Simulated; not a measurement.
**One structure, 3 elements: ZnSe, CdSe, HgSe**

Plane-wave DFT with scalar-relativistic PAW potentials, cutoff 500 eV, Γ-centred meshes chosen by cell and gap, Gaussian smearing with energies taken to zero width. Every cell was relaxed (cell and atoms) in a run of its own, within the symmetry of its start. Functional: r2SCAN.

All members share space group F-43m and the same sites; only the element on one set of sites changes (Zn, Cd, Hg). Members needn't be the stable form of their composition. Energies over the elements, where given, are against the elements' standard states in the same functional (H₂, N₂, O₂ and halogens uncorrected, Hg as a solid). The first member:

Space group F-43m (No. 216). a = 5.665 Å, b = 5.665 Å, c = 5.665 Å, α = 90.00°, β = 90.00°, γ = 90.00°
```
atom site symmetry x y z
  Zn    4a      -43m  0.0000  0.0000  0.0000
  Se    4d      -43m  0.2500  0.2500  0.7500
```

```csv
compound,V (Å³/atom),a (Å),gap on mesh (eV),energy over elements (eV/atom)
ZnSe,22.72,5.665,1.87,-0.851
HgSe,29.55,6.183,0.00,-0.257
```

Predict the member with Cd.

V (Å³/atom) 28.84, a (Å) 6.134, gap on mesh (eV) 1.04, energy over elements (eV/atom) -0.764. Interpolating linearly in period between Zn and Hg would give 26.14 Å³/atom (9.4 % too small), with -0.554 eV/atom over the elements. Over the whole series the volume grows at each step down the group; a gap opens only for Zn, Cd (gaps under about 0.1 eV aren't resolved; a zero can be real, or an error of the semilocal functional, which closes small gaps); binding against the elements weakens. Hg is hardly larger than Cd here (29.55 against 28.84 Å³/atom), as one expects from the lanthanide contraction and relativistic shrinking of 6s.

Spin-orbit coupling is left out, which matters for the bands of heavy elements.

Cost: 7 timed runs behind this needed 2.1 s to 3.1 min of wall time each (median 21 s), on 1 to 8 threads of various Arm Neoverse and Intel Xeon processors (where recorded). Launch command of the longest: `dft run input.yaml --threads 1 --pin off --max-ram 2560MiB --backend cpu --events-out ev --progress --plain --runs-dir out`. Some hosts were shared with other jobs. The program was a development build.
